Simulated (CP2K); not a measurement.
The system is TiSe.

```
Se Ti
1.0
     3.55900    0.00000    0.00000
    -1.77950    3.08218    0.00000
     0.00000    0.00000    6.22000
Se Ti
2 2
Direct
  0.66667 0.33333 0.75000
  0.33333 0.66667 0.25000
  0.00000 0.00000 0.50000
  0.00000 0.00000 0.00000
```

| Property | Result |
| --- | --- |
| Program | CP2K 2026.2 |
| Task | single point |
| Functional | PBE |
| Potentials or basis | POTENTIAL_UZH Se GTH-PBE-q6, Ti GTH-PBE-q12; TZVP-MOLOPT-PBE-GTH basis |
| Density cutoff | 6123 eV |
| k mesh | 9 × 9 × 5 |
| Occupations | fermi-dirac, width 0.05 eV |
| Spin | no spin polarisation |

On this cell: pressure 5.5 GPa; largest force under 0.003 eV/Å; band gap on the k mesh none (metal or under the smearing width).

The same run follows on a disturbed copy (atoms moved at random, drawn with an rms of 0.05 Å):

```
Se Ti
1.0
     3.55900    0.00000    0.00000
    -1.77950    3.08218    0.00000
     0.00000    0.00000    6.22000
Se Ti
2 2
Direct
  0.65652 0.33864 0.74700
  0.33367 0.65990 0.24808
  0.99902 0.99529 0.50362
  0.98731 0.00609 0.99872
```

Q: What changes?

A: The energy (extrapolated to zero smearing) moves by +7.9 meV/atom; pressure 5.7 GPa; largest force 0.505 eV/Å; band gap on the k mesh none (metal or under the smearing width).

Forces in eV/Å, atoms in the order of the input:
```
Se   0.236 -0.160  0.226
Se  -0.328  0.198  0.125
Ti  -0.258  0.142 -0.411
Ti   0.358 -0.184  0.050
```

Stress tensor (GPa, compression positive):
```
 1.75  1.03  0.10
 1.03  3.04 -0.07
 0.10 -0.07 12.26
```

Caveats: the basis of atomic orbitals isn't converged, which shifts pressures, moduli and gaps.

Of two timed runs behind this (PBE single point; inputs of 4 atoms), the shorter took 74 s of wall time and the longer 2.1 min, on one thread of Intel Xeon Platinum 8488C (Sapphire Rapids). Launch command: `OMP_NUM_THREADS=1 cp2k.psmp -i tise_scf.inp -o tise_scf.out`. The hosts were shared with other jobs, which can slow a run.
